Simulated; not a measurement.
**Structures of CoO: which is lowest?**

Plane-wave DFT with scalar-relativistic PAW potentials, cutoff 420 eV, Γ-centred meshes chosen by cell and gap, Gaussian smearing with energies taken to zero width. Every cell was relaxed (cell and atoms) in a run of its own, within the symmetry of its start. Functional: PBEsol.

Relaxed structures (starts from databases or built by putting these elements on another compound's sites):
A. Fm-3m, 2 atoms in the computed cell, a = 4.167 Å; sites (symmetry × multiplicity) Co m-3m × 4, O m-3m × 4; start: database
B. R-3m, 2 atoms in the computed cell, a = 3.056 Å, c = 6.644 Å; sites (symmetry × multiplicity) Co -3m × 3, O -3m × 3; start: database
C. P6_3mc, 4 atoms in the computed cell, a = 3.051 Å, c = 5.253 Å; sites (symmetry × multiplicity) Co 3m. × 2, O 3m. × 2; start: database
D. R3m, 4 atoms in the computed cell, a = 3.130 Å, c = 14.824 Å; sites (symmetry × multiplicity) Co 3m × 3 + 3m × 3, O 3m × 3 + 3m × 3; start: database

Problem. Rank them by energy. Could pressure change the order?

Solution.
| structure | group | E − E(lowest) (meV/atom) | V (Å³/atom) | gap on mesh (eV) |
| --- | --- | --- | --- | --- |
| D | R3m | 0.0 | 10.48 | 0.00 |
| C | P6_3mc | 39 | 10.58 | 0.00 |
| B | R-3m | 170 | 8.96 | 0.00 |
| A | Fm-3m | 179 | 9.04 | 0.00 |

D is lowest, 39 meV/atom under C. B is denser by 1.52 Å³/atom, so pressure favours it: ΔE/ΔV, with ΔE in eV and 1 eV/Å³ = 160.2 GPa, gives about 18 GPa for equal enthalpy if both cells were rigid; at such pressures compression changes ΔV much, so this is a scale only. Other structures may lie lower than all of these, and vibrations aren't counted.

Magnetic cells started from one order each; another order can shift an energy by tens of meV per atom.

Time and hardware: of two of the runs behind this (PBEsol cell relaxation; inputs of 2 atoms), the shorter took 17 s of wall time and the longer 2.5 min, on 1 to 2 threads of Arm Neoverse V1 or Arm Neoverse V2. Launch command of the longer: `dft run input.yaml --threads 1 --pin off --max-ram 2560MiB --backend cpu --events-out ev --progress --plain --runs-dir out`. The hosts were shared, and the program was a development build.
